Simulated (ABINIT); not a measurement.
# Li3BrO in ABINIT: convergence with tolvrs

Crystal: Li3BrO.

```
CELL_PARAMETERS angstrom
4.05600 0.00000 0.00000
0.00000 4.05600 0.00000
0.00000 0.00000 4.05600
ATOMIC_POSITIONS crystal
Br 0.50000 0.50000 0.50000
O 0.00000 0.00000 0.00000
Li 0.00000 0.00000 0.50000
Li 0.00000 0.50000 0.00000
Li 0.50000 0.00000 0.00000
```

```yaml
Program: ABINIT 10.8.3 (patched build)
Task: single point
Functional: PBE
Potentials_or_basis: JTH PAW PBE v2.0
Cutoff: 626 eV
k_mesh: 7 × 7 × 7
Occupations: gaussian, width 0.05 eV
Spin: no spin polarisation
```

These are the settings of the first run; the series varies tolvrs, with any setting tied to it.

Hardware: 1 thread of Arm Neoverse V2, with other jobs on the host.

| tolvrs | energy less the tightest run, at zero smearing (meV/atom) | pressure (GPa) | gap on the mesh (eV) | SCF cycles | CPU time (s) | peak memory (GiB) |
| --- | --- | --- | --- | --- | --- | --- |
| 0.01 | 0.03 | -3.34 | 4.095 | 6 | 15 | 0.12 |
| 0.001 | 0.03 | -3.34 | 4.095 | 6 | 14 | 0.12 |
| 0.0001 | 0.00 | -2.59 | 4.092 | 8 | 18 | 0.12 |
| 1e-05 | 0.00 | -2.52 | 4.091 | 9 | 20 | 0.12 |
| 1e-06 | 0.00 | -2.52 | 4.091 | 9 | 20 | 0.12 |
| 1e-08 | 0.00 | -2.51 | 4.090 | 11 | 23 | 0.12 |
| 1e-10 | 0.00 | -2.51 | 4.090 | 13 | 27 | 0.12 |
| 1e-13 | 0.00 | -2.51 | 4.090 | 16 | 32 | 0.12 |

Against the tightest run, the energy stays within 1 meV/atom from 0.01 on; the pressure stays within 0.1 GPa from 0.0001 on; the gap on the mesh stays within 0.01 eV from 0.01 on. The tightest run that finished is the yardstick and may itself not be fully converged.

Caveat, for the tightest run too: an odd mesh through Γ misses points on the zone boundary, where band edges often lie.
